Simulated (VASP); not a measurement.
# AgI (P4/nmm) in VASP: single point with PBEsol

Aim: the single point of AgI with PBEsol.

All numbers are computed with VASP 6.6.1; they aren't measurements. Logs are shortened: lines on timing, memory, paths and dates and some standing lists are left out, and cuts for length are marked.

## (1) The crystal as given

It takes space group P4/nmm (No. 129, tetragonal). The conventional cell has a = 4.471 Å, b = 4.471 Å, c = 6.645 Å, α = 90.00°, β = 90.00°, γ = 90.00°. Ag (site symmetry -4m2) has 4 I at 2.91 Å and 4 Ag at 3.16 Å as nearest neighbours. I (site symmetry 4mm) has 4 Ag at 2.91 Å as nearest neighbours.

Measurements of this composition are mostly on another form, of space group No. 229.

## (2) Single point, PBEsol

The input, INCAR:

```
SYSTEM = AgI
PREC = Accurate
ENCUT = 520
EDIFF = 1E-7
ISMEAR = 0
SIGMA = 0.05
LREAL = .False.
LASPH = .True.
NELM = 100
ALGO = Fast
ISIF = 2
LWAVE = .False.
LCHARG = .True.
GGA = PS
LELF = .True.
LVHAR = .True.
NBANDS = 26
```

The input, KPOINTS:

```
Automatic mesh
0
Gamma
  6 6 4
  0 0 0
```

The input, POSCAR:

```
AgI
1.0
    4.4713877300      0.0000000000      0.0000000000
    0.0000000000      4.4713877300      0.0000000000
    0.0000000000      0.0000000000      6.6454011000
Ag I
2 2
Direct
    0.0000000000      0.0000000000      0.0000000000
    0.5000000000      0.5000000000      0.0000000000
    0.0000000000      0.5000000000      0.7208167600
    0.5000000000      0.0000000000      0.2791832400
```

Potentials or basis: VASP PAW PBE potentials, release 64 (Ag, I).

Run with:

```console
$ cat potpaw_PBE.64/Ag/POTCAR potpaw_PBE.64/I/POTCAR > POTCAR
$ mpirun -np 1 vasp_std > vasp.out
```

OUTCAR:

```text
SYSTEM = AgI
   PREC = Accurate
   ENCUT = 520
   EDIFF = 1E-7
   ISMEAR = 0
   LREAL = .False.
   LASPH = .True.
   NELM = 100
   ISIF = 2
   GGA = PS

 ion  position               nearest neighbor table
   1  0.000  0.000  0.000-   3 2.91   4 2.91   3 2.91   4 2.91   2 3.16   2 3.16   2 3.16   2 3.16

   2  0.500  0.500  0.000-   3 2.91   4 2.91   4 2.91   3 2.91   1 3.16   1 3.16   1 3.16   1 3.16

   3  0.000  0.500  0.721-   1 2.91   2 2.91   1 2.91   2 2.91
   4  0.500  0.000  0.279-   1 2.91   2 2.91   2 2.91   1 2.91

  LATTYP: Found a simple tetragonal cell.
 ALAT       =     4.4713877300
 C/A-ratio  =     1.4862055141

  Lattice vectors:

 A1 = (   4.4713877300,   0.0000000000,   0.0000000000)
 A2 = (   0.0000000000,   4.4713877300,   0.0000000000)
 A3 = (   0.0000000000,   0.0000000000,   6.6454011000)

Analysis of symmetry for initial positions (statically):
=====================================================================
 Subroutine PRICEL returns:
 Original cell was already a primitive cell.

 Routine SETGRP: Setting up the symmetry group for a
 simple tetragonal supercell.

 Subroutine GETGRP returns: Found 16 space group operations
 (whereof  8 operations were pure point group operations)
 out of a pool of 16 trial point group operations.

The static configuration has the point symmetry D_2d.
 The point group associated with its full space group is D_4h.

Analysis of symmetry for dynamics (positions and initial velocities):
=====================================================================
 Subroutine PRICEL returns:
 Original cell was already a primitive cell.

 Routine SETGRP: Setting up the symmetry group for a
 simple tetragonal supercell.

 Subroutine GETGRP returns: Found 16 space group operations
 (whereof  8 operations were pure point group operations)
 out of a pool of 16 trial point group operations.

The dynamic configuration has the point symmetry D_2d.
 The point group associated with its full space group is D_4h.

 Subroutine INISYM returns: Found 16 space group operations
 (whereof  8 operations are pure point group operations),
 and found     1 'primitive' translations

----------------------------------------------------------------------------------------

                                     Primitive cell

  volume of cell :     132.8636

  direct lattice vectors                    reciprocal lattice vectors
     4.471387730  0.000000000  0.000000000     0.223644215  0.000000000  0.000000000
     0.000000000  4.471387730  0.000000000     0.000000000  0.223644215  0.000000000
     0.000000000  0.000000000  6.645401100     0.000000000  0.000000000  0.150480006

  length of vectors
     4.471387730  4.471387730  6.645401100     0.223644215  0.223644215  0.150480006

  position of ions in fractional coordinates (direct lattice)
     0.000000000  0.000000000  0.000000000
     0.500000000  0.500000000  0.000000000
     0.000000000  0.500000000  0.720816760
     0.500000000  0.000000000  0.279183240

  ion indices of the primitive-cell ions
   primitive index   ion index
                 1           1
                 2           2
                 3           3
                 4           4

----------------------------------------------------------------------------------------

 KPOINTS: Automatic mesh

Automatic generation of k-mesh.
 Grid dimensions read from file:
 generate k-points for:    6    6    4

 Generating k-lattice:

  Cartesian coordinates                     Fractional coordinates (reciprocal lattice)
     0.037274036  0.000000000  0.000000000     0.166666667  0.000000000  0.000000000
     0.000000000  0.037274036  0.000000000     0.000000000  0.166666667  0.000000000
     0.000000000  0.000000000  0.037620002     0.000000000  0.000000000  0.250000000

  Length of vectors
     0.037274036  0.037274036  0.037620002

  Shift w.r.t. Gamma in fractional coordinates (k-lattice)
     0.000000000  0.000000000  0.000000000

 Subroutine IBZKPT returns following result:
 ===========================================

 Found     30 irreducible k-points:

 Following reciprocal coordinates:
            Coordinates               Weight
  0.000000  0.000000  0.000000      1.000000
  0.166667  0.000000  0.000000      4.000000
  0.333333  0.000000  0.000000      4.000000
  0.500000  0.000000  0.000000      2.000000
  0.166667  0.166667  0.000000      4.000000
  0.333333  0.166667  0.000000      8.000000
[... 16 lines left out ...]
  0.333333  0.000000  0.500000      4.000000
  0.500000  0.000000  0.500000      2.000000
 [... further k-points ...]
   k-points           NKPTS =     30   k-points in BZ     NKDIM =     30   number of bands    NBANDS=     26
   number of dos      NEDOS =    301   number of ions     NIONS =      4
   total plane-waves  NPLWV =  64800
   dimension x,y,z NGX =    36 NGY =   36 NGZ =   50
   dimension x,y,z NGXF=    72 NGYF=   72 NGZF=  100
   ions per type =               2   2
   NGX,Y,Z   is equivalent  to a cutoff of  13.38, 13.38, 12.51 a.u.
   NGXF,Y,Z  is equivalent  to a cutoff of  26.77, 26.77, 25.02 a.u.
 SYSTEM =  AgI
   PREC   = accura    normal or accurate (medium, high low for compatibility)
   ISTART =      0    job   : 0-new  1-cont  2-samecut
   ICHARG =      2    charge: 1-file 2-atom 10-const
   ISPIN  =      1    spin polarized calculation?
   LNONCOLLINEAR =      F non collinear calculations
   LSORBIT =      F    spin-orbit coupling
   LASPH  =      T    aspherical Exc in radial PAW
   ENCUT  =  520.0 eV  38.22 Ry    6.18 a.u.   8.31  8.31 12.36*2*pi/ulx,y,z
   NELM   =    100;   NELMIN=  2; NELMDL= -5     # of ELM steps
   EDIFF  = 0.1E-06   stopping-criterion for ELM
   LREAL  =      F    real-space projection
   EDIFFG = 0.1E-05   stopping-criterion for IOM
   NSW    =      0    number of steps for IOM
   IBRION =     -1    ionic relax: 0-MD 1-quasi-New 2-CG
   NFREE  =      0    steps in history (QN), initial steepest desc. (CG)
   ISIF   =      2    stress and relaxation
   ISYM   =      2    0-nonsym 1-usesym 2-fastsym
   POTIM  = 0.5000    time-step for ionic-motion
   TEBEG  =    0.0;   TEEND  =   0.0 temperature during run
   PSTRESS=    0.0 pullay stress
   NELECT =      36.0000    total number of electrons
   NUPDOWN=      -1.0000    fix difference up-down
   EMIN   =  10.00;   EMAX   =-10.00  energy-range for DOS
   EFERMI =   0.00;   METHOD = LEGACY
   ISMEAR =     0;   SIGMA  =   0.05  broadening in eV -4-tet -1-fermi 0-gaus
   EFERMI_NEDOS =   21; number of points for ismear=-14 and -15
   IALGO  =     68    algorithm
   IMIX   =      4    mixing-type and parameters
     AMIX     =   0.40;   BMIX     =  1.00
     AMIX_MAG =   1.60;   BMIX_MAG =  1.00
  volume/ion in A,a.u.               =      33.22       224.15
  Fermi-wavevector in a.u.,A,eV,Ry     =   1.059352  2.001885 15.268827  1.122227
  Thomas-Fermi vector in A             =   2.194695
   LORBIT       =      0    0 simple, 1 ext, 2 COOP (PROOUT), +10 PAW based schemes
   GGA     = PS    functional components
   LHFCALC =     F    Hartree Fock is set to
   AEXX    =    0.0000 exact exchange contribution
   IVDW    =     0    specifies the selected vdW correction
   LEPSILON=     F    determine dielectric tensor
   LRPA    =     F    only Hartree local field effects (RPA)
 non-spin polarized calculation
 RMM-DIIS sequential band-by-band and
 Gauss-broadening in eV      SIGMA  =   0.05
  energy-cutoff  :      520.00
  volume of cell :      132.86
 maximum number of plane-waves:      3601
 NGX is ok and might be reduce to    36
   NGX = 17   NGY = 17   NGZ = 25

 number of electron      35.9999996 magnetization

 Free energy of the ion-electron system (eV)
  ---------------------------------------------------
  ext. energy  EPLUGINS =         0.00000000
  ---------------------------------------------------
  free energy    TOTEN  =       -10.85943354 eV

  energy without entropy =      -10.85943354  energy(sigma->0) =      -10.85943354

 E-fermi :   3.3156     XC(G=0):  -8.8208

 val. band max:        3.0912008263   @ k =   0.0000   0.0000   0.0000
 cond. band min:       4.4471624649   @ k =   0.0000   0.0000   0.0000
 fundamental gap:      1.3559616386
 Fermi energy:         3.3156261459

 k-point     1 :       0.0000    0.0000    0.0000
  band No.  band energies     occupation
      1      -9.5027      2.00000
      2      -9.0735      2.00000
      3      -1.6836      2.00000
      4      -1.1803      2.00000
      5      -1.0196      2.00000
      6      -1.0196      2.00000
[... 18 lines left out ...]
     25      11.5959      0.00000
     26      12.0884      0.00000

 k-point     2 :       0.1667    0.0000    0.0000
  band No.  band energies     occupation
      1      -9.4470      2.00000
      2      -9.0718      2.00000
      3      -1.5238      2.00000
      4      -1.0970      2.00000
      5      -1.0379      2.00000
      6      -1.0146      2.00000
[... 18 lines left out ...]
     25      11.2428      0.00000
     26      12.2744      0.00000

 k-point     3 :       0.3333    0.0000    0.0000
  band No.  band energies     occupation
      1      -9.3109      2.00000
      2      -9.0901      2.00000
      3      -1.1927      2.00000
      4      -0.9398      2.00000
      5      -0.9283      2.00000
      6      -0.9151      2.00000
[... 18 lines left out ...]
     25      10.4590      0.00000
     26      11.1303      0.00000

 k-point     4 :       0.5000    0.0000    0.0000
  band No.  band energies     occupation
      1      -9.1704      2.00000
      2      -9.1704      2.00000
      3      -1.0217      2.00000
      4      -1.0217      2.00000
      5      -0.7131      2.00000
      6      -0.7131      2.00000
[... 18 lines left out ...]
     25      10.3235      0.00000
     26      10.3235      0.00000
[... 496 lines left out ...]
      1      -9.2687      2.00000
      2      -9.2612      2.00000
      3      -1.3656      2.00000
      4      -1.3127      2.00000
      5      -1.0589      2.00000
      6      -1.0442      2.00000
[... 18 lines left out ...]
     25       9.7118      0.00000
     26      11.3555      0.00000

 k-point    23 :       0.3333    0.0000    0.5000
  band No.  band energies     occupation
      1      -9.2038      2.00000
      2      -9.1970      2.00000
      3      -1.1832      2.00000
      4      -1.1092      2.00000
      5      -0.9428      2.00000
      6      -0.8700      2.00000
[... 18 lines left out ...]
     25      10.3891      0.00000
     26      10.6840      0.00000

 k-point    24 :       0.5000    0.0000    0.5000
  band No.  band energies     occupation
      1      -9.1672      2.00000
      2      -9.1672      2.00000
      3      -0.9838      2.00000
      4      -0.9838      2.00000
      5      -0.7187      2.00000
      6      -0.7187      2.00000
[... 18 lines left out ...]
     25      11.1444      0.00000
     26      11.1444      0.00000

 [... further k-points ...]

------------------------ aborting loop because EDIFF is reached ----------------------------------------

  FORCE on cell =-STRESS in cart. coord.  units (eV):
  Direction    XX          YY          ZZ          XY          YZ          ZX
  --------------------------------------------------------------------------------------
  -------------------------------------------------------------------------------------
  Total       -1.6893448     -1.6893448     -1.5951348      0.0000000      0.0000000     -0.0000000
  in kB      -20.3715000    -20.3715000    -19.2354400      0.0000000      0.0000000     -0.0000000
  external PRESSURE =     -19.9928134 kB  Pullay stress =       0.0000000 kB

 VOLUME and BASIS-vectors are now :
 -----------------------------------------------------------------------------
  energy-cutoff  :      520.00
  volume of cell :      132.86
      direct lattice vectors                 reciprocal lattice vectors
     4.471387730  0.000000000  0.000000000     0.223644215  0.000000000  0.000000000
     0.000000000  4.471387730  0.000000000     0.000000000  0.223644215  0.000000000
     0.000000000  0.000000000  6.645401100     0.000000000  0.000000000  0.150480006

 POSITION                                       TOTAL-FORCE (eV/Angst)
 -----------------------------------------------------------------------------------
      0.00000      0.00000      0.00000         0.000000     -0.000000      0.000000
      2.23569      2.23569      0.00000         0.000000      0.000000      0.000000
      0.00000      2.23569      4.79012         0.000000     -0.000000      0.365641
      2.23569      0.00000      1.85528         0.000000      0.000000     -0.365641
 -----------------------------------------------------------------------------------
    total drift:                                0.000000      0.000000     -0.000000

  FREE ENERGIE OF THE ION-ELECTRON SYSTEM (eV)
  ---------------------------------------------------
  free  energy   TOTEN  =       -10.8594335367 eV

  energy  without entropy=      -10.8594335367  energy(sigma->0) =      -10.85943354
```

It took 80 s on 1 thread of Intel Xeon Platinum 8375C at 2.90GHz (Ice Lake), shared host; peak memory 0.29 GiB.

What came out:

```yaml
Free_energy: -10.8594 eV
Pressure: -2.0 GPa
Largest_force: 0.366 eV/Å
Band_gap_on_the_k_mesh: 1.36 eV, direct
```

Forces in eV/Å, atoms in the order of the input:
```
Ag   0.000  0.000  0.000
Ag   0.000  0.000  0.000
I    0.000  0.000  0.366
I    0.000  0.000 -0.366
```

Caveat: the PAW data sets were made with another functional, which shifts forces and pressure a little; spin-orbit coupling is left out, which moves the levels of the heavy elements; this functional lacks dispersion, which binds the layers, so the pressure and a relaxed spacing across them are unreliable.
